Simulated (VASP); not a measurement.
# NiHg under changes of volume

One of the cells (14.259 Å³/atom); the others are scaled copies at fixed shape and fractional positions:

```
Hg Ni
1.0
     3.00375    0.00000    0.00000
     0.00000    3.00375    0.00000
     0.00000    0.00000    3.16080
Hg Ni
1 1
Direct
  0.00000 0.00000 0.00000
  0.50000 0.50000 0.50000
```

* Program: VASP 6.6.1
* Functional: PBE
* Potentials or basis: VASP PAW PBE potentials, release 64 (Hg, Ni)
* Cutoff: 520 eV
* k mesh: 9 × 9 × 9
* Occupations: fermi-dirac, width 0.05 eV
* Spin: collinear spin, ferromagnetic start
* Starting moments: [0.0, 1.0] μB

| volume (Å³/atom) | energy over the lowest point (meV/atom) | pressure (GPa) |
| --- | --- | --- |
| 13.141 | ? | ? |
| 13.420 | 159.90 | 30.0 |
| 13.700 | 112.27 | 24.7 |
| 14.259 | 42.24 | 15.8 |
| 14.539 | 18.03 | 12.0 |
| 14.818 | 0.00 | 8.7 |

Task: What does the run at 13.141 Å³/atom give?

Result: Energy over the lowest point 217.34 meV/atom; pressure 35.9 GPa.

Worked out: A Birch-Murnaghan fit of order 3 (a polynomial in V^(-2/3)) to the other rows has no minimum within the range. It gives 217.09 meV/atom at 13.141 Å³/atom, against the run's 217.34, and -dE/dV = 35.8 GPa, against 35.9.

Energies are extrapolated to zero smearing.

Run times: 6 timed runs behind this (PBE equation of state; inputs of 2 atoms) took 2 to 2.5 min of wall time each (median 2.3 min), on one MPI rank of AMD EPYC 7R43 (Zen 3). Launch command: `mpirun -np 1 vasp_std > vasp.out`. The hosts were shared with other jobs.
